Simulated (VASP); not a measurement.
Runs of VASP 6.6.1 on SiC (Moissanite 3C). It takes space group F-43m (No. 216, cubic). Conventional cell: a = 4.358 Å, b = 4.358 Å, c = 4.358 Å, α = 90.00°, β = 90.00°, γ = 90.00°. Si (site symmetry -43m) has 4 C at 1.89 Å as nearest neighbours. C (site symmetry -43m) has 4 Si at 1.89 Å as nearest neighbours. 

```tsv
task	level	potentials or basis	cell	k mesh	cutoff (eV)	smearing	grid for exact exchange (PRECFOCK)	exchange at q = 0	share of exact exchange	screening parameter	mesh quality	gap on the mesh (eV)	pressure (GPa)	relaxed volume (Å³/atom)
band structure	PBE-EpsX	VASP PAW PBE potentials, release 64 (Si, C)	as given	5 × 5 × 5	520	fermi-dirac 0.05 eV	Fast	default	0.1429	-	coarse	-	(b)	-
relaxation of cell and atoms	B3LYP	VASP PAW PBE potentials, release 64 (Si, C)	relaxed	5 × 5 × 5	600	fermi-dirac 0.05 eV	Fast	truncated	-	-	coarse	3.49	0.0	(a)
relaxation of cell and atoms	r2SCAN+D3(BJ)	VASP PAW PBE potentials, release 64 (Si, C)	relaxed	10 × 10 × 10	600	gaussian 0.05 eV	-	-	-	-	not flagged	1.72	0.0	10.22
relaxation of cell and atoms	HSE06	VASP PAW PBE potentials, release 64 (Si, C)	relaxed	5 × 5 × 5	600	fermi-dirac 0.05 eV	Fast	-	-	0.2 1/A	coarse	2.76	0.0	10.26
```

Alike in all rows: no spin polarisation.

Problem. Estimate the missing entries.

Solution. (a) 10.48; (b) 0.3.

Caveats: some runs use coarse meshes; the PAW data sets were made with another functional, which shifts forces and pressure a little; an odd mesh through Γ misses points on the zone boundary, where band edges often lie (some runs); an unscreened hybrid on a path of extra k points without a Coulomb cutoff has errors near the mesh points, so the bands along the path aren't reliable (some runs).

Runs at the PBE level aren't shown here.

Wall time of the runs with 2 atoms in the input: B3LYP cell relaxation, 75 s; r2SCAN+D3(BJ) cell relaxation, 79 s; PBE-EpsX band structure, 2.6 min; HSE06 cell relaxation, 2.9 min. They ran on one MPI rank of various Intel Xeon processors. Launch command: `mpirun -np 1 vasp_std > vasp.out`. Each time covers all that its run computed. The hosts were shared with other jobs, which can slow a run.
